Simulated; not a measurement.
# MgGeP2: a single-point run

Wanted: a converged single-point run for MgGeP2, and a check of what comes out. The structure is shown as the input types it.

Program: an electronic-structure code. Level of theory: density functional or hybrid calculation with the settings of its input, plane waves (as first typed). These are calculated values, not measurements.

### 1 The system as given

It takes space group P-4m2 (No. 115, tetragonal). Conventional cell: a = 3.852 Å, b = 3.852 Å, c = 5.922 Å, α = 90.00°, β = 90.00°, γ = 90.00°. Mg (site symmetry -4m2) is surrounded by 4 P at 2.50 Å. Around Ge (site symmetry -4m2) lie 4 P at 2.36 Å. P (site symmetry 2mm) is surrounded by 2 Ge at 2.36 Å and 2 Mg at 2.50 Å.

Coordinates:

```cif
data_structure
_symmetry_space_group_name_H-M 'P 1'
_symmetry_Int_Tables_number 1
_cell_length_a 3.8516
_cell_length_b 3.8516
_cell_length_c 5.9218
_cell_angle_alpha 90.000
_cell_angle_beta 90.000
_cell_angle_gamma 90.000
_cell_volume 87.85
loop_
_atom_site_label
_atom_site_type_symbol
_atom_site_fract_x
_atom_site_fract_y
_atom_site_fract_z
_atom_site_occupancy
Mg1 Mg 0.00000 0.00000 0.00000 1
Ge1 Ge 0.50000 0.50000 0.50000 1
P1 P 0.00000 0.50000 0.26926 1
P2 P 0.50000 0.00000 0.73074 1
```

### 2 The calculation

The input, input.yaml:

```yaml
crystal:
  lattice:
    - [3.8516369329, 0.0, 0.0]
    - [0.0, 3.8516369329, 0.0]
    - [0.0, 0.0, 5.9217766434]
  atoms:
    - { symbol: Mg, position: [0.0, 0.0, 0.0] }
    - { symbol: Ge, position: [0.5, 0.5, 0.5] }
    - { symbol: P, position: [0.0, 0.5, 0.2692615474] }
    - { symbol: P, position: [0.5, 0.0, 0.7307384526] }
kpoints:
  mp_grid: { grid: [4, 4, 4] }
hamiltonian:
  xc: r2scan
scf:
  occupations: { method: fixed }
  n_extra_bands: 5
  max_iter: 95
output:
  forces: true
  stress: true
  eigenvalues: true
basis:
  ecutwfc: 120
```

Run with:

```bash
> dft run input.yaml --threads 4 --pin off --max-ram 4608MiB --backend cpu --events-out ev --progress --plain --runs-dir out
```

What happens when this is run?

The run converged and reported no error, with warnings (band overlap at count, cutoff below recommended, metallic iterate). It gives a pressure of -46 GPa, which is large.

Look at the input: basis.ecutwfc is 120. The cutoff lies far under what these potentials need. The potentials' recommended cutoff is 500 eV.

To check: delete basis.ecutwfc (the default then holds).

Of two timed runs behind this (inputs of 4 atoms), the shorter took 1.2 s of wall time and the longer 5.5 s, on 4 threads of Arm Neoverse N1. Of these: r2SCAN single point, 5.5 s. The hosts were shared, and the program was a development build.
